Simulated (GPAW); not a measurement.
Runs of GPAW 26.7.0 on InRh. Symmetry: Pm-3m, No. 221, cubic system. Conventional cell: a = 3.196 Å, b = 3.196 Å, c = 3.196 Å, α = 90.00°, β = 90.00°, γ = 90.00°. In (site symmetry m-3m) is surrounded by 8 Rh at 2.77 Å. Rh (site symmetry m-3m) is surrounded by 8 In at 2.77 Å. 

| level | gap on the mesh (eV) | pressure (GPa) | relaxed volume (Å³/atom) |
| --- | --- | --- | --- |
| PBEsol+D3 | none | 0.1 | (a) |
| PBEsol | none | 0.0 | 16.28 |
| PBEsol+D3(BJ) | none | 0.0 | (b) |
| PBEsol+D3(BJ)+ATM | none | 0.1 | 15.87 |
| PBEsol+D4 | none | 0.1 | 15.96 |

Alike in all rows: task relaxation of cell and atoms; potentials or basis PAW data sets generated in the run's folder for this functional, pw; no spin polarisation; cell relaxed; k mesh 8 × 8 × 8; cutoff (eV) 600; smearing fermi-dirac 0.05 eV.

Problem. Estimate the missing entries.

Solution. (a) 15.92; (b) 15.79.

Caveats: the real-space grid changes only in steps as the cell moves; pairwise dispersion overbinds metals, which lowers pressure and volume (some runs).

A k mesh can miss the band edges, and the runs leave out spin-orbit coupling on In, Rh.

A gap of «none» marks a metal or a gap under the smearing width.

Cost: 5 timed runs behind this (inputs of 2 atoms) took 50 to 74 s of wall time each (median 58 s), on one thread of Arm Neoverse V1. Among them: PBEsol cell relaxation, 50 s; PBEsol+D3 cell relaxation, 56 s; PBEsol+D4 cell relaxation, 58 s; PBEsol+D3(BJ) cell relaxation, 74 s. Each time covers all that its run computed. The hosts were shared, so the times are rough.
